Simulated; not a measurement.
The system is YSb.

```
Sb Y
1.0
     0.00000    3.09500    3.09500
     3.09500    0.00000    3.09500
     3.09500    3.09500    0.00000
Sb Y
1 1
Cartesian
  0.0000 0.0000 0.0000
  3.0950 3.0950 3.0950
```

* Program: an electronic-structure code
* Task: relaxation of cell and atoms
* Functional: PBE
* Dispersion: D4
* Potentials or basis: built-in PAW
* Cutoff: 420 eV (not typed: the program's choice for these potentials)
* k mesh: 8 × 8 × 8
* Occupations: fermi-dirac, width 0.05 eV
* Spin: no spin polarisation

At the start: volume 29.65 Å³/atom.

How do energy, volume and symmetry change on relaxing?

It ends after 5 steps and the volume is 28.86 Å³/atom (-2.7 %); space group Fm-3m (No. 225, to 0.05 Å).

The path:
```
step  energy change (eV)  largest force (eV/Å)  volume (Å³)
   1              0.0000                0.0000        59.29
   2             -0.0034                0.0000        56.51
   3             -0.0085                0.0000        57.77
   4             -0.0085                0.0000        57.72
   5             -0.0084                0.0000        57.72
```

Final structure:
```
Sb Y
1.0
     0.00000    3.06733    3.06733
     3.06733    0.00000    3.06733
     3.06733    3.06733    0.00000
Sb Y
1 1
Direct
  0.00000 0.00000 0.00000
  0.50000 0.50000 0.50000
```

Caveat: the plane-wave basis is chosen anew once the cell has moved, so the energies of steps on either side of that aren't comparable; pairwise dispersion overbinds metals, which lowers pressure and volume.

A run of the PBE+D4 cell relaxation behind this (2 atoms in its input) needed 5.3 s of wall time on 2 threads of Arm Neoverse V1, with a peak memory of 0.35 GiB. Launch command: `dft run input.yaml --threads 2 --pin off --max-ram 5632MiB --backend cpu --events-out ev --progress --plain --runs-dir out`. The host was shared, so the time is rough. The program was a development build.
